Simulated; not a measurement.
# TiPd (P4/mmm): further runs

One crystal, TiPd, is run at these levels: PBEsol; tasks: single point, equation of state.

All numbers are computed with an electronic-structure code; they aren't measurements. Logs are shortened: lines on timing, memory, paths and dates and some standing lists are left out, and cuts for length are marked.

**1. The structure**

The structure is tetragonal, space group P4/mmm (No. 123). The conventional cell has a = 2.815 Å, b = 2.815 Å, c = 3.866 Å, α = 90.00°, β = 90.00°, γ = 90.00°. Pd (site symmetry 4/mmm) is surrounded by 8 Ti at 2.77 Å and 4 Pd at 2.81 Å. Ti (site symmetry 4/mmm) is surrounded by 8 Pd at 2.77 Å and 4 Ti at 2.81 Å.

The cell comes from a database or a generator and needn't be the stable form of this composition.

**2. Single point, PBEsol, 14.39 Å³/atom (volume scaled by 0.94)**

input.yaml reads:

```yaml
crystal:
  lattice:
    - [2.7572498757, 0.0, 0.0]
    - [0.0, 2.7572498757, 0.0]
    - [0.0, 0.0, 3.7868489491]
  atoms:
    - { symbol: Pd, position: [0.5, 0.5, 0.5] }
    - { symbol: Ti, position: [0.0, 0.0, 0.0] }
kpoints:
  mp_grid: { grid: [9, 9, 7] }
scf:
  occupations: { method: fermi_dirac, width: 0.05 }
hamiltonian:
  xc: pbesol
  pseudopotentials: { kind: all_electron, lapw: { basis_error: 0.001 } }
output:
  forces: true
  stress: true
  eigenvalues: true
```

Potentials or basis: all-electron LAPW, scalar-relativistic.

Command:

```console
$ dft run input.yaml --threads 1 --pin off --max-ram 3072MiB --backend cpu --events-out ev --progress --plain --runs-dir out
```

What it wrote:

```text
Warning: RAYON_NUM_THREADS=1 ignored (pool sized by the plan → 1); use --threads N
LAPW: plane waves up to 8.347 Å⁻¹, error target 1.0e-3 eV per atom; small_component_spin mean_spin; Ti in spheres of 1.339 Å, 12 of its electrons in bands, Dirac shells []; Pd in spheres of 1.379 Å, 28 of its electrons in bands, Dirac shells [] (how accurate: hamiltonian.pseudopotentials.lapw.basis_error, Limitations)
Engine: dft, x86_64-unknown-linux-gnu
Pseudopotentials: kind: all_electron
Pseudopotential: Pd, LAPW, valence charge 28, lapw/all_electron/scalar/gaussian/Pd, Koelling and Harmon's equation, gaussian nucleus
Pseudopotential: Ti, LAPW, valence charge 12, lapw/all_electron/scalar/gaussian/Ti, Koelling and Harmon's equation, gaussian nucleus
Functional definition: PBEsol
  exchange = pbesol_x
  correlation = pbesol_c
Crystal: 2 atoms, lattice volume = 28.789 Å³
Basis set: ecut = 265.44979703736146 eV, 271 PW (Γ), exchange–correlation at level 2
Bands: 24, of which v1, the nominal top of the filled ones, is band 20 counted from 1 (19 counted from 0)
Symmetry: 16 space group operations
Space group: P4/mmm (ITA 123), of the structure as read, at distance tolerance 3.1e-5 Å
k-points: 60 of 567
Non-local potential: Pd, projectors of the file, none
Non-local potential: Ti, projectors of the file, none
Initial density: superposition of atomic densities (chi_scale 0.1, normalization cell, long waves kept (reshape's long-wave potential 0.00 eV rms))
Initial wavefunctions: plane waves of lowest kinetic energy (no species holds an atomic orbital)
Functional: x = pbesol(κ = 0.804, μ = 0.12345679012345678), c = pbesol(β = 0.046)
iter 1 solved again at ethr=7.10e-2 eV; its pass at ethr=1.00e-1 eV (dr2=2.84e1 eV) is discarded
SCF iter   1: F=—  HF=-160455.831700 eV  |F-HF|=—  |Δ(HF+E_count)|=         —  Δρ=2.08e-1  dr2=2.84e1  ethr=7.10e-2  ⟨swp⟩=2.0  Hψ=9285  notcnv=0
preconditioner: auto → Kerker (q_TF=auto, 2.882 Å⁻¹)  [metal: Δε(μ)=0.048 eV  Ē_g=4.284 eV  σ=0.050 eV  W_gap=0.24  n_scr=14 (ndim 8)  ℏωp=25.9 eV  f_vac=0.000  D(μ)=2.44/eV (n_scr^D=28)]
SCF iter   2: F=—  HF=-160470.657723 eV  |F-HF|=—  |Δ(HF+E_count)|=    1.48e1  Δρ=1.61e-1  dr2=1.53e1  ethr=7.10e-2  ⟨swp⟩=2.8  Hψ=4338  notcnv=0
preconditioner: auto → none  [insulator: Δε(μ)=0.130 eV  Ē_g=18.186 eV  σ=0.050 eV  W_gap=0.56  n_scr=14 (ndim 8)  ℏωp=30.9 eV  f_vac=0.000  D(μ)=0.72/eV (n_scr^D=2)  ε∞_Penn≈3.9]
SCF iter   3: F=—  HF=-160453.664812 eV  |F-HF|=—  |Δ(HF+E_count)|=    1.70e1  Δρ=1.06e-1  dr2=7.10e0  ethr=3.82e-2  ⟨swp⟩=2.0  Hψ=4260  notcnv=0
iter 4 solved again at ethr=3.56e-5 eV; its pass at ethr=1.78e-2 eV (dr2=1.43e-2 eV) is discarded
SCF iter   4: F=—  HF=-160449.213252 eV  |F-HF|=—  |Δ(HF+E_count)|=    4.45e0  Δρ=8.82e-3  dr2=1.42e-2  ethr=3.56e-5  ⟨swp⟩=2.8  Hψ=7512  notcnv=0
SCF iter   5: F=—  HF=-160449.198203 eV  |F-HF|=—  |Δ(HF+E_count)|=         —  Δρ=5.02e-3  dr2=1.29e-2  ethr=3.56e-5  ⟨swp⟩=2.8  Hψ=4622  notcnv=0
the basis was enlarged: its passes take 665.9 KiB over the memory plan, 1 of 1 planned eigensolver slots
SCF iter   6: F=—  HF=-160449.192266 eV  |F-HF|=—  |Δ(HF+E_count)|=   5.94e-3  Δρ=1.81e-3  dr2=6.27e-4  ethr=3.22e-5  ⟨swp⟩=2.0  Hψ=4353  notcnv=0
SCF iter   7: F=—  HF=-160449.191930 eV  |F-HF|=—  |Δ(HF+E_count)|=   3.36e-4  Δρ=7.51e-4  dr2=1.38e-4  ethr=1.57e-6  ⟨swp⟩=2.0  Hψ=4351  notcnv=0
SCF iter   8: F=—  HF=-160449.191894 eV  |F-HF|=—  |Δ(HF+E_count)|=   3.67e-5  Δρ=3.60e-4  dr2=6.80e-5  ethr=3.45e-7  ⟨swp⟩=2.0  Hψ=4351  notcnv=0
SCF iter   9: F=—  HF=-160449.191875 eV  |F-HF|=—  |Δ(HF+E_count)|=   1.85e-5  Δρ=1.44e-4  dr2=1.29e-5  ethr=1.70e-7  ⟨swp⟩=2.0  Hψ=4351  notcnv=0
SCF iter  10: F=—  HF=-160449.191871 eV  |F-HF|=—  |Δ(HF+E_count)|=   3.97e-6  Δρ=1.24e-5  dr2=9.86e-8  ethr=3.23e-8  ⟨swp⟩=2.0  Hψ=4351  notcnv=0
SCF iter  11: F=-160449.191871 eV  HF=-160449.191871 eV  |F-HF|=4.51e-9  |Δ(HF+E_count)|=   2.41e-8  Δρ=1.63e-6  dr2=1.74e-9  ethr=2.47e-10  ⟨swp⟩=2.0  Hψ=4351  notcnv=0
SCF 1 converged in 11 iterations: F = -160449.191871 eV  dr2 = 1.74e-9
SCF converged after 11 iterations
Free energy (F): -160449.191871 eV
Harris-Foulkes:  -160449.191871 eV  (|F-HF|=4.51e-9)
Internal energy: -160449.175072 eV  (E = F + TS)
E sigma→0 (E₀):  -160449.183472 eV
Entropy (-TS):   -0.016799 eV (-8.399 meV/atom)
Fermi energy:    20.054636 eV
--- Per-component energies (eV) ---
  E_band       = -3289.257716
  E_kinetic    = 166649.937214
  E_xc         = -4978.711904
  E_electrostatic = -322120.400383  (all electrons and nuclei)
  E_smearing   = -0.016799  (= −TS)
  E_closure    = 0.000000  (closes the sum)
  E_atoms      = -160436.402818  (free atoms, spherical and without spin; not in F)
  Σ components = -160449.191871   (vs F -160449.191871, Δ=0.00e0)
  Basis errors (estimates in eV, not in F): energy 1.7e-4 per atom: plane waves 1.3e-4 (6.6e-5 summed), levels above the bands 1.7e-26, relativity 1.5e-8, radial functions 3.8e-5, core shells 2.4e-7; eigenvalues (radial functions only) 1.2e-6; not estimated: angular momenta, meshes, grids; target (lapw.basis_error) 1.0e-3; muffin-tin radii Ti 1.339 Å, Pd 1.379 Å
--- Forces (eV/Å), atoms counted from 1 ---
  atom   1  Pd     0.00000000    -0.00000000     0.00000000
  atom   2  Ti    -0.00000000     0.00000000     0.00000000
  max |Σ_I F_I| component: 7.52e-31 eV/Å
--- Stress (GPa, compression-positive) ---
        7.215331       0.000000       0.000000
        0.000000       7.215331       0.000000
        0.000000       0.000000       7.343623
  P = ⅓ Tr σ = 7.2581 GPa (72.581 kbar)
--- Band table (eV; the first three rows and the last of 60) ---
  k-point 0: bands = ["-305.6027", "-305.5856", "-305.5856", "-305.5580", "-305.5311", "-65.1725", "-36.6083", "-30.9649", "-30.7763", "-30.7763", "-13.0347", "-12.6370", "-12.6370", "12.4224", "14.2853", "14.4471", "16.9576", "16.9576", "18.1314", "19.5347", "20.7699", "23.0382", "23.0382", "23.3256"]
  k-point 1: bands = ["-305.6027", "-305.5856", "-305.5856", "-305.5580", "-305.5311", "-65.1725", "-36.6092", "-30.9636", "-30.7762", "-30.7762", "-13.0437", "-12.6375", "-12.6375", "12.6754", "14.4166", "14.5030", "17.0109", "17.0109", "18.1449", "19.4078", "20.4238", "22.6626", "22.8027", "22.8027"]
  k-point 2: bands = ["-305.6027", "-305.5856", "-305.5856", "-305.5580", "-305.5311", "-65.1724", "-36.6113", "-30.9606", "-30.7760", "-30.7760", "-13.0641", "-12.6389", "-12.6389", "13.3391", "14.6378", "14.8006", "17.1401", "17.1401", "18.1757", "19.1185", "19.2343", "21.6896", "22.3072", "22.3072"]
  k-point 59: bands = ["-305.6027", "-305.5856", "-305.5856", "-305.5580", "-305.5311", "-65.1376", "-36.4582", "-30.9644", "-30.9640", "-30.9257", "-13.1403", "-13.1393", "-12.9391", "14.6909", "15.5013", "15.5497", "16.9616", "18.2468", "18.4244", "18.8617", "19.6814", "22.2662", "23.9503", "27.2044"]
```

Wall time 27 s (1 thread of Intel Xeon at 2.70GHz, shared host); peak memory 0.39 GiB.

What came out:

```
Free energy            : -160449.1919 eV
Pressure               : 7.3 GPa
Band gap on the k mesh : none (metal or under the smearing width)
```

**3. Single point, PBEsol, 14.70 Å³/atom (volume scaled by 0.96)**

input.yaml: that of step 2 with these lines changed.

```diff
@@ -2,5 +2,5 @@
   lattice:
-    - [2.7572498757, 0.0, 0.0]
-    - [0.0, 2.7572498757, 0.0]
-    - [0.0, 0.0, 3.7868489491]
+    - [2.7766677681, 0.0, 0.0]
+    - [0.0, 2.7766677681, 0.0]
+    - [0.0, 0.0, 3.8135177781]
   atoms:
```

Potentials or basis: all-electron LAPW, scalar-relativistic.

Command:

```console
$ dft run input.yaml --threads 1 --pin off --max-ram 3072MiB --backend cpu --events-out ev --progress --plain --runs-dir out
```

It took 22 s on 1 thread of Intel Xeon at 2.70GHz, shared host; peak memory 0.4 GiB.

It converged, with:

```yaml
Free_energy: -160449.2115 eV
Pressure: 3.1 GPa
Band_gap_on_the_k_mesh: none (metal or under the smearing width)
```

**4. Single point, PBEsol, 15.01 Å³/atom (volume scaled by 0.98)**

input.yaml: that of step 3 with these lines changed.

```diff
@@ -2,5 +2,5 @@
   lattice:
-    - [2.7766677681, 0.0, 0.0]
-    - [0.0, 2.7766677681, 0.0]
-    - [0.0, 0.0, 3.8135177781]
+    - [2.7958178061, 0.0, 0.0]
+    - [0.0, 2.7958178061, 0.0]
+    - [0.0, 0.0, 3.8398187318]
   atoms:
```

Command:

```console
$ dft run input.yaml --threads 1 --pin off --max-ram 3072MiB --backend cpu --events-out ev --progress --plain --runs-dir out
```

Wall time 22 s (1 thread of Intel Xeon at 2.70GHz, shared host); peak memory 0.38 GiB.

The run converged. Its results:

```yaml
Free_energy: -160449.2160 eV
Pressure: -0.7 GPa
Band_gap_on_the_k_mesh: none (metal or under the smearing width)
```

**5. Single point, PBEsol, 15.31 Å³/atom**

input.yaml: that of step 4 with these lines changed.

```diff
@@ -2,5 +2,5 @@
   lattice:
-    - [2.7958178061, 0.0, 0.0]
-    - [0.0, 2.7958178061, 0.0]
-    - [0.0, 0.0, 3.8398187318]
+    - [2.81470904, 0.0, 0.0]
+    - [0.0, 2.81470904, 0.0]
+    - [0.0, 0.0, 3.86576424]
   atoms:
```

Command:

```console
$ dft run input.yaml --threads 1 --pin off --max-ram 3072MiB --backend cpu --events-out ev --progress --plain --runs-dir out
```

Run time: 23 s. Hardware: 1 thread of Intel Xeon at 2.70GHz, shared host; peak memory 0.38 GiB.

The run converged. Its results:

| Item | Value |
| --- | --- |
| Free energy | -160449.2069 eV |
| Pressure | -4.0 GPa |
| Band gap on the k mesh | none (metal or under the smearing width) |

**6. Single point, PBEsol, 15.62 Å³/atom (volume scaled by 1.02)**

input.yaml: that of step 5 with these lines changed.

```diff
@@ -2,5 +2,5 @@
   lattice:
-    - [2.81470904, 0.0, 0.0]
-    - [0.0, 2.81470904, 0.0]
-    - [0.0, 0.0, 3.86576424]
+    - [2.8333500405, 0.0, 0.0]
+    - [0.0, 2.8333500405, 0.0]
+    - [0.0, 0.0, 3.8913660738]
   atoms:
```

Potentials or basis: all-electron LAPW, scalar-relativistic.

Command:

```console
$ dft run input.yaml --threads 1 --pin off --max-ram 3072MiB --backend cpu --events-out ev --progress --plain --runs-dir out
```

Run time: 26 s. Hardware: 1 thread of Intel Xeon at 2.70GHz, shared host; peak memory 0.38 GiB.

Results (log left out):

```yaml
Free_energy: -160449.1858 eV
Pressure: -7.0 GPa
Band_gap_on_the_k_mesh: none (metal or under the smearing width)
```

**7. Single point, PBEsol, 15.93 Å³/atom (volume scaled by 1.04)**

input.yaml: that of step 6 with these lines changed.

```diff
@@ -2,5 +2,5 @@
   lattice:
-    - [2.8333500405, 0.0, 0.0]
-    - [0.0, 2.8333500405, 0.0]
-    - [0.0, 0.0, 3.8913660738]
+    - [2.8517489329, 0.0, 0.0]
+    - [0.0, 2.8517489329, 0.0]
+    - [0.0, 0.0, 3.9166353927]
   atoms:
```

Command:

```console
$ dft run input.yaml --threads 1 --pin off --max-ram 3072MiB --backend cpu --events-out ev --progress --plain --runs-dir out
```

Wall time 23 s (1 thread of Intel Xeon at 2.70GHz, shared host); peak memory 0.38 GiB.

It converged, with:

```
Free energy            : -160449.1540 eV
Pressure               : -9.6 GPa
Band gap on the k mesh : none (metal or under the smearing width)
```

**8. Single point, PBEsol, 16.23 Å³/atom (volume scaled by 1.06)**

input.yaml: that of step 7 with these lines changed.

```diff
@@ -2,5 +2,5 @@
   lattice:
-    - [2.8517489329, 0.0, 0.0]
-    - [0.0, 2.8517489329, 0.0]
-    - [0.0, 0.0, 3.9166353927]
+    - [2.8699134286, 0.0, 0.0]
+    - [0.0, 2.8699134286, 0.0]
+    - [0.0, 0.0, 3.9415827876]
   atoms:
```

Command:

```console
$ dft run input.yaml --threads 1 --pin off --max-ram 3072MiB --backend cpu --events-out ev --progress --plain --runs-dir out
```

Wall time 30 s (1 thread of Intel Xeon at 2.70GHz, shared host); peak memory 0.38 GiB.

The run converged. Its results:

```yaml
Free_energy: -160449.1126 eV
Pressure: -12.0 GPa
Band_gap_on_the_k_mesh: none (metal or under the smearing width)
```

**9. Equation of state, PBEsol**

Potentials or basis: all-electron LAPW, scalar-relativistic.

No new run: the results of the series are fitted here.

Results:

```
Equilibrium volume                        : 14.95 Å³/atom
Bulk modulus at fixed shape and positions : 176 GPa
Pressure derivative of the bulk modulus   : 4.6
```

Energy against volume, from the lowest point:
| volume (Å³/atom) | energy (meV/atom) |
| --- | --- |
| 14.395 | 12.05 |
| 14.701 | 2.25 |
| 15.007 | 0.00 |
| 15.313 | 4.52 |
| 15.620 | 15.07 |
| 15.926 | 30.99 |
| 16.232 | 51.70 |

Caveat: the cell was scaled at fixed shape and fractional positions, which overstates the stiffness of a crystal with free parameters, most of all of layers and chains.
